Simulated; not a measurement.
## Relaxing sodium (bcc)

The calculation used DFT, r2SCAN, plane waves (500 eV) with PAW, scalar-relativistic. (PAW data from PBE, frozen cores regenerated.)

k-point mesh 11×11×11, Fermi-Dirac smearing 0.1 eV, no spin polarisation. Cell and atoms relax.

Starting structure:

```yaml
crystal:
  lattice:
    - [-2.11250, 2.11250, 2.11250]
    - [2.11250, -2.11250, 2.11250]
    - [2.11250, 2.11250, -2.11250]
  atoms:
    - { symbol: Na, position: [0.00000, 0.00000, 0.00000] }
```

Q: The pressure at the start is 0.0 GPa. By how much does the volume change?

A: From 37.71 to 37.71 Å³ per atom, 0.0 %. The final cell has a = 4.225 Å.

Q: How much energy does the relaxation gain?

A: 0.0 meV per atom.

Path of the relaxation (the plane waves are chosen anew near the end, which can shift the energy a little):

| step | E − E(final) (meV/atom) | V (Å³/atom) | P (GPa) | max force (eV/Å) |
| --- | --- | --- | --- | --- |
| 0 | 0.00 | 37.709 | 0.00 | 0.000 |
| 1 | 0.00 | 37.709 | 0.00 | 0.000 |

Time and hardware: the r2SCAN relaxation behind this took 11 s of wall time on one thread (processor not recorded). The program was a development build.
